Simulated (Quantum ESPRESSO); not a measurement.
# NbC (Niobocarbide) in Quantum ESPRESSO: the effect of functional

Crystal: NbC (Niobocarbide).

```
Nb C
1.0
     0.00000    2.23455    2.23455
     2.23455    0.00000    2.23455
     2.23455    2.23455    0.00000
Nb C
1 1
Direct
  0.00000 0.00000 0.00000
  0.50000 0.50000 0.50000
```

Alike in all runs:

```yaml
Program: Quantum ESPRESSO 7.5
Task: band structure
Potentials_or_basis: SG15 PBE 1.2
Cutoff: 1197 eV
Density_cutoff: 4789 eV
k_mesh: 10 × 10 × 10
Occupations: fermi-dirac, width 0.05 eV
Spin: no spin polarisation
```

**Question.** One run gave: pressure 3.2 GPa. Which functional did it use?
A. AM05
B. PBE
C. optB88-vdW
D. RPBE
E. LDA

**Answer.** B.

| functional | pressure (GPa) |
| --- | --- |
| LDA | -5.5 |
| PBEsol | -3.0 |
| PBE | 3.2 |
| RPBE | 5.9 |
| AM05 | -4.3 |
| optB88-vdW | 4.7 |
| EV93PW91 | 17.5 |

Caveats: the potentials were made for another functional, which shifts forces and pressure (some runs); the potentials were made for a functional far from this one (some runs).

Time and hardware: 7 timed runs behind this (inputs of 2 atoms) needed 36 s to 2.5 min of wall time each (median 40 s), on one thread of Arm Neoverse V2. Of these: LDA band structure, 36 s; optB88-vdW band structure, 2.5 min. This isn't a like-for-like benchmark. The hosts were shared, so the times are rough.
